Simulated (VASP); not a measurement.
The system is GdS.

```xyz
4
Lattice="0.0000 2.7956 2.7956 2.7956 0.0000 2.7956 5.5912 5.5912 0.0000" Properties=species:S:1:pos:R:3 pbc="T T T"
Gd    0.0000    0.0000    0.0000
Gd    2.7956    2.7956    0.0000
S     2.7956    2.7956    2.7956
S     5.5912    5.5912    2.7956
```

The cell comes from a database or a generator and needn't be the stable form of this composition.

| Item | Value |
| --- | --- |
| Program | VASP 6.6.1 |
| Task | relaxation of cell and atoms |
| Functional | rev-vdW-DF2 |
| Potentials or basis | VASP PAW PBE potentials, release 64 (Gd_3, S), 4f in core |
| Cutoff | 680 eV |
| k mesh | 8 × 8 × 8 |
| Occupations | fermi-dirac, width 0.1 eV |
| Spin | collinear spin, ferrimagnetic start |
| Starting moments | [7.0, -3.5, 0.0, 0.0] μB |
| Hubbard terms | Gd f U = 4 eV |

At the start: pressure -2.0 GPa; volume 21.85 Å³/atom.

**Question.** Where does the relaxation end?

**Answer.** Over 3 steps the energy falls by 3.0 meV/atom and the volume is 21.39 Å³/atom (-2.1 %); space group Fm-3m (No. 225, to 0.05 Å); moment 0.00 μB per cell.

Step by step:
| step | energy change (eV) | largest force (eV/Å) | pressure (GPa) | volume (Å³) |
| --- | --- | --- | --- | --- |
| 1 | 0.0000 | 0.0003 | -2.02 | 87.39 |
| 2 | -0.0019 | 0.0002 | 2.03 | 83.95 |
| 3 | -0.0118 | 0.0001 | 0.00 | 85.57 |

Final structure:
```cif
data_structure
_symmetry_space_group_name_H-M 'P 1'
_symmetry_Int_Tables_number 1
_cell_length_a 3.9269
_cell_length_b 3.9269
_cell_length_c 7.8495
_cell_angle_alpha 59.981
_cell_angle_beta 59.981
_cell_angle_gamma 60.000
_cell_volume 85.57
loop_
_atom_site_label
_atom_site_type_symbol
_atom_site_fract_x
_atom_site_fract_y
_atom_site_fract_z
_atom_site_occupancy
Gd1 Gd 0.00000 0.00000 0.00000 1
Gd2 Gd 0.00000 0.00000 0.50000 1
S1 S 0.50000 0.50000 0.25000 1
S2 S 0.50000 0.50000 0.75000 1
```

Caveat: U is put on an f shell that these potentials keep in the core, so it has next to no effect; the PAW data sets were made with another functional, which shifts forces and pressure a little.

Run time: the rev-vdW-DF2+U cell relaxation behind this (4 atoms in its input) took 27 min (wall time) on one MPI rank of Intel Xeon Platinum 8559C (Emerald Rapids). Launch command: `mpirun -np 1 vasp_std > vasp.out`. The host was shared with other jobs, which can slow a run.
